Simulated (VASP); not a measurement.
# TiAl2 (Cmmm) in VASP: single point with PBE

Aim: the single point of TiAl2 with PBE.

Program: VASP 6.6.1. These are calculated values, not measurements. Logs are shortened: lines on timing, memory, paths and dates and some standing lists are left out, and cuts for length are marked.

### Step 1. Starting point

It takes space group Cmmm (No. 65, orthorhombic). The conventional cell has a = 3.933 Å, b = 12.152 Å, c = 4.008 Å, α = 90.00°, β = 90.00°, γ = 90.00°. Ti (site symmetry m2m) has 10 Al at 2.73 to 2.89 Å and 2 Ti at 3.02 Å as nearest neighbours. Al (site symmetry mmm) has 4 Ti at 2.73 Å and 8 Al at 2.81 to 2.90 Å as nearest neighbours. Al (site symmetry mmm) is surrounded by 4 Ti at 2.76 Å and 8 Al at 2.81 to 2.88 Å. Al (site symmetry m2m) is surrounded by 6 Al at 2.72 to 2.90 Å and 6 Ti at 2.82 to 2.89 Å.

The cell comes from a database or a generator and needn't be the stable form of this composition.

### Step 2. Single point, PBE

Contents of INCAR:

```
SYSTEM = TiAl2
PREC = Accurate
ENCUT = 520
EDIFF = 1E-6
ISMEAR = 0
SIGMA = 0.1
LREAL = .FALSE.
LASPH = .TRUE.
NELM = 100
ALGO = Fast
ISIF = 2
LWAVE = .FALSE.
LCHARG = .FALSE.
GGA = PE
NBANDS = 27
```

Contents of KPOINTS:

```
regular mesh
0
G
  10 10 10
  0 0 0
```

Contents of POSCAR:

```
TiAl2
1.0
    1.9666348960     -6.0758657066      0.0000000000
    1.9666348960      6.0758657066      0.0000000000
    0.0000000000      0.0000000000      4.0079236036
Ti Al
2 4
Direct
    0.8440356124      0.1559643876      0.0000000000
    0.1559643876      0.8440356124      0.0000000000
    0.5000000000      0.5000000000      0.0000000000
    0.0000000000      0.0000000000      0.5000000000
    0.6729022965      0.3270977035      0.5000000000
    0.3270977035      0.6729022965      0.5000000000
```

Potentials or basis: VASP PAW PBE potentials, release 64 (Ti_sv, Al).

Command:

```console
$ cat potpaw_PBE.64/Ti_sv/POTCAR potpaw_PBE.64/Al/POTCAR > POTCAR
$ mpirun -np 1 vasp_std > vasp.out
```

OUTCAR:

```text
SYSTEM = TiAl2
   PREC = Accurate
   ENCUT = 520
   EDIFF = 1E-6
   ISMEAR = 0
   LREAL = .FALSE.
   LASPH = .TRUE.
   NELM = 100
   ISIF = 2
   GGA = PE

 ion  position               nearest neighbor table
   1  0.844  0.156  0.000-   3 2.73   3 2.73   4 2.76   4 2.76   6 2.82   6 2.82   6 2.82   6 2.82
                             5 2.89   5 2.89
   2  0.156  0.844  0.000-   3 2.73   3 2.73   4 2.76   4 2.76   5 2.82   5 2.82   5 2.82   5 2.82
                             6 2.89   6 2.89
   3  0.500  0.500  0.000-   2 2.73   1 2.73   2 2.73   1 2.73   4 2.81   4 2.81   4 2.81   4 2.81
                             6 2.90   5 2.90   5 2.90   6 2.90
   4  0.000  0.000  0.500-   1 2.76   2 2.76   1 2.76   2 2.76   3 2.81   3 2.81   3 2.81   3 2.81
                             5 2.88   6 2.88   5 2.88   6 2.88
   5  0.673  0.327  0.500-   6 2.72   6 2.72   2 2.82   2 2.82   2 2.82   2 2.82   4 2.88   4 2.88
                             1 2.89   1 2.89   3 2.90   3 2.90
   6  0.327  0.673  0.500-   5 2.72   5 2.72   1 2.82   1 2.82   1 2.82   1 2.82   4 2.88   4 2.88
                             2 2.89   2 2.89   3 2.90   3 2.90

  LATTYP: Found a base centered orthorhombic cell.
 ALAT       =     3.9332697920
 B/A-ratio  =     3.0894731498
 C/A-ratio  =     1.0189800892

  Lattice vectors:

 A1 = (   1.9666348960,  -6.0758657066,   0.0000000000)
 A2 = (   1.9666348960,   6.0758657066,   0.0000000000)
 A3 = (   0.0000000000,   0.0000000000,   4.0079236036)

Analysis of symmetry for initial positions (statically):
=====================================================================
 Subroutine PRICEL returns:
 Original cell was already a primitive cell.

 Routine SETGRP: Setting up the symmetry group for a
 base centered orthorhombic supercell.

 Subroutine GETGRP returns: Found  8 space group operations
 (whereof  8 operations were pure point group operations)
 out of a pool of  8 trial point group operations.

The static configuration has the point symmetry D_2h.

Analysis of symmetry for dynamics (positions and initial velocities):
=====================================================================
 Subroutine PRICEL returns:
 Original cell was already a primitive cell.

 Routine SETGRP: Setting up the symmetry group for a
 base centered orthorhombic supercell.

 Subroutine GETGRP returns: Found  8 space group operations
 (whereof  8 operations were pure point group operations)
 out of a pool of  8 trial point group operations.

The dynamic configuration has the point symmetry D_2h.

 Subroutine INISYM returns: Found  8 space group operations
[... 111 lines left out ...]
   ISIF   =      2    stress and relaxation
   ISYM   =      2    0-nonsym 1-usesym 2-fastsym
   POTIM  = 0.5000    time-step for ionic-motion
   TEBEG  =    0.0;   TEEND  =   0.0 temperature during run
   PSTRESS=    0.0 pullay stress
   NELECT =      36.0000    total number of electrons
   NUPDOWN=      -1.0000    fix difference up-down
   EMIN   =  10.00;   EMAX   =-10.00  energy-range for DOS
   EFERMI =   0.00;   METHOD = LEGACY
   ISMEAR =     0;   SIGMA  =   0.10  broadening in eV -4-tet -1-fermi 0-gaus
   EFERMI_NEDOS =   21; number of points for ismear=-14 and -15
   IALGO  =     68    algorithm
   IMIX   =      4    mixing-type and parameters
     AMIX     =   0.40;   BMIX     =  1.00
     AMIX_MAG =   1.60;   BMIX_MAG =  1.00
  volume/ion in A,a.u.               =      15.96       107.73
  Fermi-wavevector in a.u.,A,eV,Ry     =   1.181450  2.232616 18.991329  1.395823
  Thomas-Fermi vector in A             =   2.317723
   LORBIT       =      0    0 simple, 1 ext, 2 COOP (PROOUT), +10 PAW based schemes
   GGA     = PE    functional components
   LHFCALC =     F    Hartree Fock is set to
   AEXX    =    0.0000 exact exchange contribution
   IVDW    =     0    specifies the selected vdW correction
   LEPSILON=     F    determine dielectric tensor
   LRPA    =     F    only Hartree local field effects (RPA)
 non-spin polarized calculation
 RMM-DIIS sequential band-by-band and
 Gauss-broadening in eV      SIGMA  =   0.10
  energy-cutoff  :      520.00
  volume of cell :       95.78
 maximum number of plane-waves:      2614
   NGX = 23   NGY = 23   NGZ = 15

 number of electron      35.9999998 magnetization

 Free energy of the ion-electron system (eV)
  ---------------------------------------------------
  ext. energy  EPLUGINS =         0.00000000
  ---------------------------------------------------
  free energy    TOTEN  =       -33.22536368 eV

  energy without entropy =      -33.21201375  energy(sigma->0) =      -33.21868872

 E-fermi :   8.4721     XC(G=0): -10.8388

 val. band max:        8.4713659812   @ k =  -0.2000   0.2000   0.3000
 cond. band min:       8.4736724551   @ k =   0.0000   0.0000   0.2000
 fundamental gap:      0.0023064739
 Fermi energy:         8.4720650473

 k-point     1 :       0.0000    0.0000    0.0000
  band No.  band energies     occupation
      1     -48.2604      2.00000
      2     -48.2336      2.00000
      3     -24.6132      2.00000
      4     -24.5829      2.00000
      5     -24.5664      2.00000
      6     -24.5510      2.00000
[... 709 lines left out ...]
     26      11.6087      0.00000
     27      11.8210      0.00000

 [... further k-points ...]

------------------------ aborting loop because EDIFF is reached ----------------------------------------

  FORCE on cell =-STRESS in cart. coord.  units (eV):
  Direction    XX          YY          ZZ          XY          YZ          ZX
  --------------------------------------------------------------------------------------
  -------------------------------------------------------------------------------------
  Total       -0.0184186     -0.0092143     -0.0033403      0.0000000      0.0000000      0.0000000
  in kB       -0.3080966     -0.1541313     -0.0558740      0.0000000      0.0000000      0.0000000
  external PRESSURE =      -0.1727006 kB  Pullay stress =       0.0000000 kB

 VOLUME and BASIS-vectors are now :
 -----------------------------------------------------------------------------
  energy-cutoff  :      520.00
  volume of cell :       95.78
      direct lattice vectors                 reciprocal lattice vectors
     1.966634896 -6.075865707  0.000000000     0.254241395 -0.082292800  0.000000000
     1.966634896  6.075865707  0.000000000     0.254241395  0.082292800  0.000000000
     0.000000000  0.000000000  4.007923604     0.000000000  0.000000000  0.249505754

 POSITION                                       TOTAL-FORCE (eV/Angst)
 -----------------------------------------------------------------------------------
      1.96663     -4.18063      0.00000         0.000000      0.011679     -0.000000
      1.96663      4.18063      0.00000         0.000000     -0.011679      0.000000
      1.96663      0.00000      0.00000         0.000000      0.000000     -0.000000
      0.00000      0.00000      2.00396         0.000000      0.000000     -0.000000
      1.96663     -2.10106      2.00396         0.000000     -0.002538     -0.000000
      1.96663      2.10106      2.00396         0.000000      0.002538     -0.000000
 -----------------------------------------------------------------------------------
    total drift:                                0.000000     -0.000000     -0.000000

  FREE ENERGIE OF THE ION-ELECTRON SYSTEM (eV)
  ---------------------------------------------------
  free  energy   TOTEN  =       -33.2253636842 eV

  energy  without entropy=      -33.2120137490  energy(sigma->0) =      -33.21868872
```

stdout:

```text
POSCAR found type information on POSCAR TiAl
 POSCAR found :  2 types and       6 ions
 scaLAPACK will be used
 LDA part: xc-table for (Slater+PW92), standard interpolation
 POSCAR, INCAR and KPOINTS ok, starting setup
 FFT: planning ... GRIDC
 FFT: planning ... GRID_SOFT
 FFT: planning ... GRID
 WAVECAR not read
 entering main loop
WARNING in EDDRMM: call to ZHEGV failed, returncode =   8  4     24
WARNING in EDDRMM: call to ZHEGV failed, returncode =   8  4     19
WARNING in EDDRMM: call to ZHEGV failed, returncode =   6  3     17
WARNING in EDDRMM: call to ZHEGV failed, returncode =   8  4     22
WARNING in EDDRMM: call to ZHEGV failed, returncode =   8  4      5
WARNING in EDDRMM: call to ZHEGV failed, returncode =   6  3     12
WARNING in EDDRMM: call to ZHEGV failed, returncode =   6  3     25
```

Wall time 10 min (1 thread of Intel Xeon 6975P-C (Granite Rapids), shared host); peak memory 0.54 GiB.

Results:

| Item | Value |
| --- | --- |
| Free energy | -33.2254 eV |
| Pressure | 0.0 GPa |
| Largest force | 0.012 eV/Å |
| Band gap on the k mesh | none (metal or under the smearing width) |

Forces in eV/Å, atoms in the order of the input:
```
Ti   0.000  0.012  0.000
Ti   0.000 -0.012  0.000
Al   0.000  0.000  0.000
Al   0.000  0.000  0.000
Al   0.000 -0.003  0.000
Al   0.000  0.003  0.000
```
